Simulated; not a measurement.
**Bands of WN**

```
W N
1.0
     2.89000    0.00000    0.00000
    -1.44500    2.50281    0.00000
     0.00000    0.00000    2.83000
W N
1 1
Direct
  0.33333 0.66667 0.50000
  0.00000 0.00000 0.00000
```

Atoms are numbered in the order listed.

The cell comes from COD entry 1539264, which wasn't checked; take it as a given geometry.

Spin polarisation is left out, and whether a magnetic state lies lower isn't shown here.

No spin–orbit coupling, which matters for the heavy atoms here.

Level of theory: DFT, PBE, all-electron LAPW, scalar-relativistic.

Sampling and basis: a Γ-centred 16×16×14 k mesh, Fermi–Dirac smearing of 0.05 eV, basis error target 0.5 meV/atom, no spin polarisation.

Points in fractions of the reciprocal vectors of this cell: Γ (0, 0, 0), M (0.5, 0, 0), K (0.333, 0.333, 0), A (0, 0, 0.5), L (0.5, 0, 0.5), H (0.333, 0.333, 0.5). The path joins them by straight lines in the order Γ–M–K–Γ–A–L–H–A–L; legs that retrace an earlier one aren't tabulated. Energies are in eV from the Fermi level.

Metal or insulator at this level of theory?

No gap opens: metallic or semimetallic.

Tabulate bands 21 to 28, counted from the lowest band of the run, along the path.


```csv
k (1/Å),point,band 21,band 22,band 23,band 24,band 25,band 26,band 27,band 28
0.00,Γ,-19.61,-6.40,-6.40,-6.35,-4.46,0.88,1.42,1.42
0.31,,-19.30,-7.28,-6.14,-5.92,-4.98,1.02,1.28,1.70
0.63,,-18.50,-8.70,-5.95,-5.54,-5.28,0.27,0.95,1.88
0.94,,-17.62,-9.80,-6.72,-5.33,-5.00,0.64,0.97,2.43
1.26,M,-17.23,-10.22,-6.99,-5.59,-4.80,0.52,1.90,2.81
1.44,,-17.18,-10.14,-6.98,-5.98,-4.38,0.12,1.64,2.26
1.62,,-17.05,-9.93,-6.96,-6.64,-3.57,-0.57,0.80,1.54
1.80,,-16.91,-9.67,-7.25,-6.94,-2.54,-1.08,-0.13,0.87
1.98,K,-16.84,-9.54,-7.51,-6.95,-1.84,-1.25,-0.59,0.44
2.34,,-17.21,-9.65,-6.82,-6.73,-3.20,-0.74,-0.69,2.22
2.70,,-18.20,-8.97,-6.19,-5.81,-4.77,-0.28,0.40,2.31
3.07,,-19.20,-7.48,-6.08,-5.81,-5.12,0.86,1.20,1.73
3.43,Γ,-19.61,-6.40,-6.40,-6.35,-4.46,0.88,1.42,1.42
3.71,,-19.30,-7.14,-6.27,-6.27,-3.89,-0.06,-0.06,1.45
3.98,,-18.46,-8.82,-5.94,-5.94,-2.34,-1.45,-1.45,2.53
4.26,,-17.44,-10.48,-5.64,-5.64,-2.18,-2.18,-0.43,1.72
4.54,A,-16.91,-11.24,-5.55,-5.55,-2.32,-2.32,0.48,1.26
4.85,,-16.99,-10.79,-5.95,-5.91,-3.05,-1.79,1.09,1.19
5.17,,-17.19,-9.83,-6.80,-6.73,-3.68,-0.31,1.26,2.21
5.48,,-17.38,-9.29,-7.66,-7.35,-2.99,1.67,1.90,3.03
5.79,L,-17.46,-9.22,-8.00,-7.58,-2.21,2.28,2.81,3.41
5.98,,-17.45,-9.10,-8.71,-6.88,-2.32,2.25,2.95,3.46
6.16,,-17.42,-9.46,-8.81,-6.18,-2.49,2.21,2.95,3.82
6.34,,-17.39,-9.96,-8.54,-5.76,-2.50,2.22,2.71,4.34
6.52,H,-17.38,-10.14,-8.44,-5.64,-2.43,2.25,2.56,4.57
6.88,,-17.37,-9.48,-8.71,-5.90,-3.11,1.97,2.75,3.46
7.24,,-17.24,-9.47,-7.88,-6.12,-3.85,0.47,1.32,2.47
7.61,,-17.02,-10.65,-6.21,-5.87,-3.22,-1.60,1.06,1.35
7.97,A,-16.91,-11.24,-5.55,-5.55,-2.32,-2.32,0.48,1.26
```

Timing: the run behind this (2 atoms in its input) took 2.1 min of wall time on one thread (processor not recorded). The program was a development build.
